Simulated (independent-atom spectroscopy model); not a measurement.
## Data sheet for MgAl₂Cu from an independent-atom model

Density 3.557 g/cm³ (from a cell in the Crystallography Open Database); formula mass 142 g/mol; mass fractions Mg 17.2 %, Al 38.0 %, Cu 44.8 %.

**Photoelectron survey.** Peak areas are calculated for a homogeneous solid (computed cross sections, dipole angular factors, TPP-2M paths, tabulated binding energies of the elements, no chemical shifts). The TPP-2M gap parameter is set to 0, which shortens the paths if the solid is an insulator. At this photon energy non-dipole terms are ignored and TPP-2M is extrapolated. Listed are full shells bound by more than 14 eV, with kinetic energy above 150 eV and area above 1 % of the strongest (a doublet is listed only if both partners pass the cuts on binding and kinetic energy, and then whole if its stronger partner passes 1 %); Auger lines and the 2s levels of N, O and F are left out, and shallow levels are bands in real solids.

Conditions: photon energy 5414.7 eV, 54.7° between source and analyser.

```csv
binding energy (eV),assignment,relative intensity
72.6,Al 2p,1.6
75.1,Cu 3p3/2,6.3
77.3,Cu 3p1/2,3.4
88.6,Mg 2s,2.8
117.8,Al 2s,7.8
122.5,Cu 3s,9.1
932.7,Cu 2p3/2,44.5
952.3,Cu 2p1/2,23.8
1096.7,Cu 2s,52.7
1303.0,Mg 1s,38.9
1559.0,Al 1s,100.0
```

**Core-loss edges.** Calculated core-loss signals from Born partial cross sections, each subshell integrated from its own tabulated edge; fine structure, white lines and giant resonances are missing. Listed are K, p, d and f edges from 35 to 3200 eV; where a pair is split by more than 0.35 of the window only the lower edge is given, and overlap of windows is ignored.

Conditions: 200 keV beam, collection semi-angle 10 mrad, window 100 eV.

```tsv
edge (eV)	assignment	relative intensity	cross section (b)
49	Mg L2,3	75.5	182000
72	Al L2,3	100.0	120000
75	Cu M2,3	9.6	23000
933	Cu L2,3	0.50	1220
1303	Mg K	0.061	148
1559	Al K	0.074	88.5
```

**X-ray optical constants.** With n = 1 − δ + iβ, δ and β are computed by summing Henke factors over the formula unit; they are rough near edges. The attenuation length counts photoabsorption alone, and no critical angle is given where β exceeds 0.3 δ.

| hν (eV) | δ | β | attenuation length (μm) | critical angle (°) |
| --- | --- | --- | --- | --- |
| 91.84 | 8.493e-03 | 3.589e-02 | 0.0299 | – |
| 189 | 1.234e-02 | 1.019e-02 | 0.0512 | – |
| 318 | 5.534e-03 | 2.114e-03 | 0.147 | – |
| 1430 | 2.914e-04 | 7.922e-05 | 0.871 | 1.38 |
| 1740 | 2.153e-04 | 6.247e-05 | 0.908 | 1.19 |
| 5414.7 | 2.388e-05 | 9.417e-07 | 19.3 | 0.396 |
| 6403.8 | 1.695e-05 | 4.952e-07 | 31.1 | 0.334 |
| 17479.3 | 2.302e-06 | 4.859e-08 | 116 | 0.123 |
| 22162.9 | 1.430e-06 | 1.950e-08 | 228 | 0.0969 |
| 27100 | 9.552e-07 | 8.920e-09 | 408 | 0.0792 |

The total electron density is 1.01 per Å³.

**Electron mean free paths.** Computed with TPP-2M (inelastic) and free-atom Dirac partial waves (elastic, transport); the effective attenuation length for overlayers is L = λ(1 − 0.738 ω) with albedo ω = λ/(λ + λ_tr). The TPP-2M gap parameter is set to 0, which shortens the paths if the solid is an insulator. Both formulas are extrapolated above 2 keV.

TPP-2M valence count per formula unit: 19; free-electron plasmon energy 19.9 eV.

```csv
energy (eV),inelastic λ (nm),elastic (nm),transport (nm),albedo,attenuation length (nm)
116,0.548,0.391,0.957,0.364,0.401
300,0.909,0.626,2.17,0.295,0.711
595,1.46,0.959,4.90,0.229,1.21
700,1.64,1.06,6.04,0.214,1.38
1400,2.79,1.70,15.9,0.149,2.49
3000,5.16,2.93,50.5,0.093,4.81
8000,11.7,6.36,249,0.045,11.3
10000,14.2,7.61,361,0.038,13.8
```
